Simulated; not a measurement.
## Mo3S4: Coordination and S-33 quadrupole coupling

Cell: a Materials Project structure (computed, not necessarily an observed phase), taken as it stands.

```
Mo S
1.0
     4.64443    2.68146    3.66137
    -4.64443    2.68146    3.66137
     0.00000   -5.36292    3.66137
Mo S
6 8
Direct
  0.40536 0.55051 0.21213
  0.21213 0.40536 0.55051
  0.55051 0.21213 0.40536
  0.59464 0.44949 0.78787
  0.78787 0.59464 0.44949
  0.44949 0.78787 0.59464
  0.13303 0.73278 0.38829
  0.38829 0.13303 0.73278
  0.73278 0.38829 0.13303
  0.86697 0.26722 0.61171
  0.61171 0.86697 0.26722
  0.26722 0.61171 0.86697
  0.22104 0.22104 0.22104
  0.77896 0.77896 0.77896
```

Sites (sets of like atoms) are named by element and the number of their first atom in this list.

All values are calculated (DFT, PBE, plane waves and PAW (field gradients read without the response of the frozen cores, which leaves them typically 4 to 6 % off), with spin–orbit coupling, 420 eV cutoff, Γ-centred 5×5×5 k-points, Fermi–Dirac smearing 0.05 eV), not measured.

Q(S-33) = -69.40 mb.

Problem. Order the S environments from the weakest to the strongest quadrupole coupling.
A. S7: 4 Mo at 2.44–2.45 Å
B. S13: 3 Mo at 2.43 Å

Solution. B (2.06 MHz, η = 0.00), A (6.97 MHz, η = 0.84).

An axis of threefold or higher order runs through S13, so V_zz lies along it and η is zero.

With no gap above 0.1 eV, as in a metal, the gradients converge slowly in k; expect changes of a tenth or more on a denser mesh.

Run time: the run behind this (14 atoms in its input) took 3.6 min of wall time on one thread of AMD EPYC 9R14 (Zen 4), with a peak memory of 1.9 GiB. Launch command: `dft run input.yaml --threads 1 --pin off --max-ram 3072MiB --backend cpu --events-out ev --progress --plain --runs-dir out`. The host was shared, so the time is rough. The program was a development build.
